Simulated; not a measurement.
CaSn: how the energy converges with the cutoff

CaSn, Cmcm, a = 4.828 Å, b = 11.507 Å, c = 4.383 Å. The structure is a Materials Project entry; whether it is the stable form wasn't checked. The program: PBE, PAW, cutoff varied, Γ-centred 10×10×10 mesh on 4 atoms, Gaussian smearing 0.10 eV; no spin polarisation. Single points at one geometry, the cutoff alone changed; ΔE is the energy at zero smearing over the run at 600 eV (runs within 0.3 meV/atom of it are left out). The runs up to 350 eV lie under the cutoff recommended for these PAW datasets.

| cutoff (eV) | ΔE (meV/atom) |
| --- | --- |
| 200 | 3255.23 |
| 250 | 366.99 |
| 300 | 27.58 |
| 350 | 1.87 |
| 420 | ? |

**Question.** Assume ΔE falls exponentially with the cutoff, fit y = ln ΔE against x, the cutoff in eV, to the other rows, and predict the missing value.

**Answer.** y = 8.088, 5.905, 3.317, 0.626. Means x = 275.0, y = 4.4840; Σ(Δx)² = 12500, ΣΔxΔy = -624.3; the slope is their ratio. y = 18.22 − 0.04995 x, a factor of ten per 46 eV. At 420 eV this gives ΔE = 0.06 meV/atom. The run gave 0.54, a ratio of 0.11. Between neighbouring rows the decay runs from a factor of ten per 43 eV to one per 130 eV, so one exponential is only a rough guide. The fast fall gives way to a slow tail, so a fit to low cutoffs promises convergence too early.

Time and hardware: 7 of the runs behind this (PBE single point; inputs of 4 atoms) took 3.4 to 15 s of wall time each (median 6.4 s), on 2 threads (processor not recorded). The program was a development build.
